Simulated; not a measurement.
**CH₂F₂ on several surfaces: where does it stick?**

Plane-wave DFT, PBE+D3(BJ), scalar-relativistic PAW potentials, cutoff 420 eV, no spin-orbit coupling; no spin polarisation. One CH₂F₂ on the relaxed slab of each surface, relaxed from 2 to 3 starts; the lowest end is kept. E_ads counts from the clean slab and the free molecule, negative is bound, no zero-point or thermal terms.

| surface | area per molecule (Å²) | slab thickness (Å) |
| --- | --- | --- |
| GaN (P6_3mc)(100), top plane GaN | 33 | 6.5 |
| SnO₂ (P4_2/mnm)(110), top plane O | 44 | 6.0 |
| WC (P-6m2)(100), top plane W | 33 | 5.9 |

Q: Order the surfaces by binding, and say what becomes of the molecule.

A:
| surface | E_ads (eV) | ends as | lowest atom over the slab (Å) |
| --- | --- | --- | --- |
| SnO₂ (P4_2/mnm)(110), top plane O | -0.64 | one piece | 1.10 |
| GaN (P6_3mc)(100), top plane GaN | -0.52 | one piece | 1.77 |
| WC (P-6m2)(100), top plane W | -0.25 | one piece | 2.89 |

Q: What does that mean for selective growth or etching at 400 K?

A: Where it stays in one piece the residence time is τ = 10⁻¹³ s × exp(−E_ads/k_BT): SnO₂ (P4_2/mnm)(110), top plane O 10^-5 s, GaN (P6_3mc)(100), top plane GaN 10^-6 s, WC (P-6m2)(100), top plane W 10^-10 s. The spread of 0.39 eV between the strongest and the weakest surface is 11 k_BT, which favours SnO₂ (P4_2/mnm)(110), top plane O. Selectivity in a process also hangs on barriers, coverage, defects and the groups that really cover the surface; few starts were tried, so lower ends can exist.

Spin-orbit coupling, left out, matters for the members with heavy elements. Spin was left out for WC (P-6m2)(100), top plane W, where a magnetic state may lie lower. Slabs are thin, meshes coarse (errors of a tenth or two of an eV), and their faces ideal or simply closed, not reconstructed as in a reactor.

Cost: about 630 core-minutes for the runs cited, on Intel Xeon Processor @ 2.70GHz, Intel Xeon 6975P-C (Granite Rapids), Arm Neoverse N1 (shared hosts).